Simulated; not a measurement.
Ideal shear of a crystal plane in Si

These are results of DFT LDA, scalar-relativistic, plane waves, PAW, not measurements. Settings: plane waves to 420 eV, k-mesh 9×5×3 (Γ-centred), Gaussian smearing 0.03 eV. No spin polarisation. Energies are free energies at this smearing, counted from the undisturbed cell; pressure is positive in compression.

The starting cell (relaxed at this level; this form isn't the usual structure):

```yaml
crystal:
  lattice:
    - [1.90099, -3.29261, 0.00000]
    - [0.00000, 0.00000, -6.28912]
    - [11.40593, 6.58521, 0.00000]
  atoms:
    - { symbol: Si, position: [0.50000, 0.93697, 0.83333] }
    - { symbol: Si, position: [0.00000, 0.93697, 0.08333] }
    - { symbol: Si, position: [0.50000, 0.93697, 0.33333] }
    - { symbol: Si, position: [0.00000, 0.93697, 0.58333] }
    - { symbol: Si, position: [0.00000, 0.43697, 0.91667] }
    - { symbol: Si, position: [0.50000, 0.43697, 0.16667] }
    - { symbol: Si, position: [0.00000, 0.43697, 0.41667] }
    - { symbol: Si, position: [0.50000, 0.43697, 0.66667] }
    - { symbol: Si, position: [0.50000, 0.56303, 0.83333] }
    - { symbol: Si, position: [0.00000, 0.56303, 0.08333] }
    - { symbol: Si, position: [0.50000, 0.56303, 0.33333] }
    - { symbol: Si, position: [0.00000, 0.56303, 0.58333] }
    - { symbol: Si, position: [0.00000, 0.06303, 0.91667] }
    - { symbol: Si, position: [0.50000, 0.06303, 0.16667] }
    - { symbol: Si, position: [0.00000, 0.06303, 0.41667] }
    - { symbol: Si, position: [0.50000, 0.06303, 0.66667] }
```

The cut lies on the cell's a–b face, a (1 0 0) plane (indices in the standard cell, whose axes needn't be the Cartesian ones shown) of area 23.91 Å², between layers 2.20 Å apart. Vector c is tilted by f times 1·a + 0·b (length 3.802 Å) with the atoms' Cartesian places fixed: one unrelaxed fault a cell. The traction is dγ/du, the slope of γ against the slip u in Å. Some rows repeat others by symmetry and weren't run.

| f | γ (mJ/m²) | traction (GPa) |
| --- | --- | --- |
| 0.0000 | 0 | 0.0 |
| 0.1000 | 100 | 5.3 |
| 0.2000 | 410 | 10.7 |
| 0.3000 | 894 | 14.0 |
| 0.4000 | 1387 | 9.9 |
| 0.5000 | 1586 | -0.1 |
| 0.6000 | 1387 | -9.9 |
| 0.7000 | 894 | -14.0 |
| 0.8000 | 410 | -10.7 |
| 0.9000 | 100 | -5.3 |

**Question.** Read off the first barrier and the stress needed to climb it, and compare with Frenkel's sinusoid.

**Answer.** The first sampled maximum lies at f = 0.500, a slip of 1.90 Å, with γ ≈ 1586 mJ/m², which stands in for the unstable fault energy γ_us, and the steepest sampled slope before it is 14.0 GPa. A sinusoid γ = γ_us sin²(πu/λ) with its maximum there has λ = 3.80 Å and a largest slope πγ_us/λ = 13.1 GPa (1 mJ/m² per Å = 0.01 GPa).

**Question.** Is there a metastable fault on this line?

**Answer.** Apart from points where γ returns to about zero, no local minimum shows among the samples, so at this sampling the line offers no fault for a dislocation to split on; a fault can still lie off the line.

The cut is rigid; relaxing the faces lowers these energies and usually the stresses.

The gap closes along the scan, which can put kinks into the curve.

Cost: 6 runs of about 2.1 core-minutes in all, on Intel Xeon 6975P-C (Granite Rapids) (shared hosts).